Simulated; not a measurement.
CrSe2:

```xyz
3
Lattice="3.5281 0.0000 0.0000 -1.7640 3.0554 0.0000 0.0000 0.0000 5.7730" Properties=species:S:1:pos:R:3 pbc="T T T"
Se    0.0000    2.0369    1.4268
Se    1.7640    1.0185    4.3462
Cr    0.0000    0.0000    0.0000
```

The cell comes from a database or a generator and needn't be the stable form of this composition.

* Program: an electronic-structure code
* Task: relaxation of cell and atoms
* Functional: PBEsol
* Dispersion: D4
* Potentials or basis: built-in PAW
* Cutoff: 420 eV (not typed: the program's choice for these potentials)
* k mesh: 9 × 9 × 5
* Occupations: fermi-dirac, width 0.05 eV
* Spin: collinear spin, ferromagnetic start
* Starting moments: [0.0, 0.0, 3.0] μB

At the start: volume 20.74 Å³/atom.

Question: How do energy, volume and symmetry change on relaxing?

Answer: It ends after 7 steps and the volume is 18.31 Å³/atom (-11.7 %); space group P-3m1 (No. 164, to 0.05 Å); moment 2.15 μB per cell.

Step by step:
| step | energy change (eV) | largest force (eV/Å) | volume (Å³) |
| --- | --- | --- | --- |
| 1 | 0.0000 | 0.1065 | 62.23 |
| 2 | -0.1242 | 0.3688 | 54.21 |
| 3 | -0.1361 | 0.0718 | 55.47 |
| 4 | -0.1385 | 0.0024 | 55.03 |
| 5 | -0.1387 | 0.0212 | 54.93 |
| 6 | -0.1388 | 0.0006 | 54.93 |
| 7 | -0.1375 | 0.0009 | 54.93 |

Final structure:
```yaml
crystal:
  lattice:
    - [3.40589, 0.00000, 0.00000]
    - [-1.70294, 2.94959, 0.00000]
    - [0.00000, 0.00000, 5.46754]
  atoms:
    - { symbol: Se, position: [0.33333, 0.66667, 0.26421] }
    - { symbol: Se, position: [0.66667, 0.33333, 0.73579] }
    - { symbol: Cr, position: [0.00000, 0.00000, 0.00000] }
```

Caveat: the plane-wave basis is chosen anew once the cell has moved, so the energies of steps on either side of that aren't comparable; a cell with one magnetic atom can't hold antiferromagnetic order, which such compounds often take; the PAW data sets come from PBE, with cores solved anew for the run's functional, which leaves a small shift of forces and pressure.

Run time: the PBEsol+D4 cell relaxation behind this (3 atoms in its input) took 18 s of wall time on 2 threads of Intel Xeon 6975P-C (Granite Rapids), with a peak memory of 0.48 GiB. The command was `dft run input.yaml --threads 2 --pin off --max-ram 5632MiB --backend cpu --events-out ev --progress --plain --runs-dir out`. The host was shared, so the time is rough. The program was a development build.
